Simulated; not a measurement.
ScCu: atoms shaken at random, then relaxed in the fixed cell

Theory: DFT, r2SCAN, PAW with the program's default frozen-core files, scalar-relativistic.

Command: `dft run input.yaml --threads 1 --pin off --max-ram 2048MiB --backend cpu --events-out ev --progress --plain --runs-dir out` The run took 120 s on 1 thread of Arm Neoverse V1, on a shared host, peak memory 0.59 GiB.

```yaml
crystal:
  lattice:
    - [3.256, 0.0, 0.0]
    - [0.0, 3.256, 0.0]
    - [0.0, 0.0, 3.256]
  atoms:
    - { symbol: Sc, position: [0.56091236, 0.4610814, 0.51053769] }
    - { symbol: Cu, position: [-0.02112105, -0.05585956, -0.05116109] }
kpoints:
  mp_grid: { grid: [7, 7, 7] }
scf:
  occupations: { method: fermi_dirac, width: 0.05 }
hamiltonian:
  xc: r2scan
  pseudopotentials: { kind: paw }
output:
  forces: true
  stress: true
  efg: { contact_densities: true }
  write_density: true
  write_potential: true
  elf: true
  volumetric_format: npy
relax:
  f_tol: 0.01
  max_steps: 80
```

The cell comes from COD entry 1523972, which wasn't checked; take it as a given geometry. The listed cell was then made from it by scaling, straining or moving an atom.

The cutoff is 500 eV; energies and pressures of the walk include the program's estimate of the Pulay term. The PAW files were made with PBE; their cores are remade for this functional.

Each frame lists Cartesian positions (Å) and forces (eV/Å). Free energies count from the first step, -8772.1609 eV.

The walk took 4 evaluations in all; steps that aren't listed are left out.

Step 1: E = 0.0 meV

```
Sc    1.8263    1.5013    1.6623    -0.993  -0.231  -0.789
Cu   -0.0688   -0.1819   -0.1666     0.993   0.231   0.789
```

Step 2: E = -168.8 meV

```
Sc    1.7428    1.4914    1.6116    -0.342  -0.123  -0.340
Cu    0.0148   -0.1720   -0.1159     0.343   0.124   0.341
```

(1) How does the relaxation end?

Results:

(1) It converges, with a = 3.256 Å, b = 3.256 Å, c = 3.256 Å, α = 90.00°, β = 90.00°, γ = 90.00° for the cell as listed; within 0.05 Å it has space group Pm-3m; smaller departures are within what the tolerances leave open. The last solve (at the final positions) gives E = -204.5 meV:
```
Sc    1.6931    1.4738    1.5623    -0.002  -0.001  -0.003
Cu    0.0644   -0.1544   -0.0665     0.002   0.001   0.003
```
